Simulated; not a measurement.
Crystal: Mn3ZnN.

```
CELL_PARAMETERS angstrom
3.90200 0.00000 0.00000
0.00000 3.90200 0.00000
0.00000 0.00000 3.90200
ATOMIC_POSITIONS crystal
Zn 0.00000 0.00000 0.00000
Mn 0.50000 0.50000 0.00000
Mn 0.50000 0.00000 0.50000
Mn 0.00000 0.50000 0.50000
N 0.50000 0.50000 0.50000
```

Alike in all runs: program unnamed; functional PBE; potentials or basis built-in PAW; cutoff 420 eV (not typed: the program's choice for these potentials); k mesh 7 × 7 × 7; occupations fermi-dirac, width 0.05 eV.

Starts and where they ended:

| start | free energy over the lowest (meV/atom) | net moment (μB) | site or absolute moments (μB) | gap |
| --- | --- | --- | --- | --- |
| collinear spin, ferromagnetic start of up to 4 μB | 0.0 | 7.71 | Zn -0.10; Mn +2.30; N -0.09 | none (metal or under the smearing width) |
| no spin polarisation | 144.6 | - | - | none (metal or under the smearing width) |
| collinear spin, random start of up to 4.51 μB | 0.0 | -7.71 | Zn +0.10; Mn -2.30; N +0.09 | none (metal or under the smearing width) |

Allowing spin polarisation gains 145 meV/atom. A still lower state may exist.

Caveats: the magnetic or orbital state may not be the lowest (some runs).

Timing: 3 timed runs behind this (PBE single point; inputs of 5 atoms) took 1.2 to 19 s of wall time each, on 2 threads of Arm Neoverse V2. Launch command: `dft run input.yaml --threads 2 --pin off --max-ram 5632MiB --backend cpu --events-out ev --progress --plain --runs-dir out`. The hosts were shared, so the times are rough. The program was a development build.
